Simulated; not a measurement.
## Calculated with an electronic-structure code: CoCu$_{2}$SnS$_{4}$, single run

The input file (plane waves):

```yaml
crystal:
  lattice:
    - [0.0, 5.434341, 0.0]
    - [5.434341, 0.0, 0.0]
    - [2.71717, 2.71717, -5.433233]
  atoms:
    - { symbol: Sn, position: [0.5, 0.5, 0.0] }
    - { symbol: Co, position: [0.0, 0.0, 0.0] }
    - { symbol: S, position: [0.3753, 0.3753, 0.7336] }
    - { symbol: S, position: [0.6247, 0.1089, 0.2664] }
    - { symbol: S, position: [0.8911, 0.8911, 0.7336] }
    - { symbol: S, position: [0.1089, 0.6247, 0.2664] }
    - { symbol: Cu, position: [0.75, 0.25, 0.5] }
    - { symbol: Cu, position: [0.25, 0.75, 0.5] }
  symmetry: { tolerance: 0.0003 }
kpoints:
  mp_grid: { grid: [4, 4, 4], shift: [0.5, 0.5, 0.5] }
magnetization:
  spin_polarized: false
scf:
  occupations: { method: fermi_dirac, width: 0.1063 }
hamiltonian:
  pseudopotentials: { kind: paw }
  xc: pbe
  hubbard: { sites: [{ species: Co, l: d, u_eff: 6.0 }], double_counting: amf }
total_charge: 1
basis:
  ecutwfc: 420
output:
  forces: true
  stress: true
  eigenvalues: true
```

Launch command:

```bash
dft run input.yaml --threads 1 --pin off --max-ram 2560MiB --backend cpu --events-out ev --progress --plain --runs-dir out
```

Origin of the cell: a database entry, scaled a little.

Output (shortened):

```
SCF iter   1: F=—  HF=-28032.073622 eV  Δρ=2.69e-1  dr2=1.07e2  defer=8
SCF iter   2: F=—  HF=-28045.801410 eV  Δρ=5.64e-1  dr2=4.41e2  defer=34  recentre
SCF iter   3: F=—  HF=-28020.420253 eV  Δρ=1.14e-1  dr2=2.79e1
SCF iter   4: F=—  HF=-28019.387099 eV  Δρ=3.67e-2  dr2=2.80e0  defer=35
SCF iter   5: F=—  HF=-28019.297007 eV  Δρ=2.95e-2  dr2=1.99e0  defer=36
SCF iter   6: F=—  HF=-28020.171761 eV  Δρ=8.60e-2  dr2=1.03e1  defer=36  recentre
SCF iter   7: F=—  HF=-28019.868297 eV  Δρ=4.12e-2  dr2=3.50e0  defer=24
SCF iter   8: F=—  HF=-28020.448779 eV  Δρ=7.28e-2  dr2=8.21e0  defer=33  recentre
SCF iter   9: F=—  HF=-28020.010305 eV  Δρ=2.49e-2  dr2=7.18e-1  defer=33
SCF iter  10: F=—  HF=-28020.020052 eV  Δρ=2.98e-2  dr2=1.35e0  defer=33
[… 16 lines left out …]
SCF iter  27: F=—  HF=-28020.431758 eV  Δρ=1.71e-3  dr2=1.56e-3  defer=32
SCF iter  28: F=—  HF=-28020.432332 eV  Δρ=1.39e-3  dr2=2.27e-3  defer=32
SCF iter  29: F=—  HF=-28020.432459 eV  Δρ=4.70e-4  dr2=2.47e-4  defer=32
SCF iter  30: F=—  HF=-28020.432453 eV  Δρ=3.51e-4  dr2=1.85e-4  defer=32
SCF iter  31: F=—  HF=-28020.432438 eV  Δρ=7.65e-5  dr2=9.02e-6  defer=32
SCF iter  32: F=—  HF=-28020.432469 eV  Δρ=2.33e-5  dr2=9.35e-7  defer=32
SCF iter  33: F=—  HF=-28020.432469 eV  Δρ=1.83e-5  dr2=5.45e-7  defer=32
SCF iter  34: F=—  HF=-28020.432469 eV  Δρ=1.69e-5  dr2=4.16e-7  defer=32
SCF iter  35: F=—  HF=-28020.432469 eV  Δρ=1.00e-5  dr2=1.50e-7  defer=32
SCF iter  36: F=-28020.432469 eV  HF=-28020.432469 eV  Δρ=2.23e-6  dr2=7.89e-9
SCF 1 converged in 36 iterations: F = -28020.432469 eV  dr2 = 7.89e-9
SCF converged after 36 iterations
Free energy (F): -28020.432469 eV
Harris-Foulkes:  -28020.432469 eV  (|F-HF|=6.21e-9)
Internal energy: -28020.254911 eV  (E = F + TS)
E sigma→0 (E₀):  -28020.343690 eV
Entropy (-TS):   -0.177558 eV (-22.195 meV/atom)
Fermi energy:    7.736458 eV
--- Per-component energies (eV) ---
  E_band       = -1574.477646
  E_kinetic    = 1641.836911
  E_local      = -17099.600783  (includes V_loc(G=0)·N_el)
  E_nonlocal   = 1322.829129
  E_hartree    = 7601.228752
  E_xc         = -1092.229506
  E_vxc        = -860.153000  (∫ρ·V_xc dr)
  E_hubbard    = -3.346892  (on-site DFT+U / exact-exchange correction)
  E_vhub       = -6.693799  (the Hubbard potential's part of the band-sum identity)
  E_paw        = -11383.683105  (= ΣΔE_a)
  E_vpaw       = -1775.148732  (= ΣTr[D̂ρ^β])
  E_aug_tail   = 0.000626  (compensation charges beyond the density's cutoff)
  E_ewald      = -9007.290042
  E_smearing   = -0.177558  (= −TS)
  E_deformation_potential = 13.782528  (in the stress; not in F)
  Σ components = -28020.432469   (vs F -28020.432469, Δ=0.00e0)
DFT+U double counting: amf (around mean field; hamiltonian.hubbard.double_counting)
--- Forces (eV/Å), atoms counted from 1 ---
  atom   1  Sn    -0.000000    -0.000000    -0.207437
  atom   2  Co    -0.000000    -0.000000    -0.388589
  atom   3  S     -0.481688    -0.481688     0.050411
  atom   4  S     -0.110076     0.110076     0.215379
  atom   5  S      0.481688     0.481688     0.050411
  atom   6  S      0.110076    -0.110076     0.215379
  atom   7  Cu     0.000000     0.000000     0.032221
  atom   8  Cu     0.000000     0.000000     0.032221
  max |Σ_I F_I| component: 2.27e-6 eV/Å
--- Stress (GPa, compression-positive) ---
        0.301098      -0.982158       0.000000
       -0.982158       0.301098       0.000000
        0.000000       0.000000      -0.607664
  P = ⅓ Tr σ = -0.0018 GPa (-0.018 kbar)
Occupation matrices written to <dir>
```

Caveats: charged cell with a uniform background, whose pressure depends on convention; no spin polarisation, so a magnetic state may lie lower; the k mesh is coarse if the cell is a metal; the k mesh keeps only part of the crystal's symmetry.

The run took 47 s of wall time on 1 CPU thread(s) of a shared host, from the program's own first density.
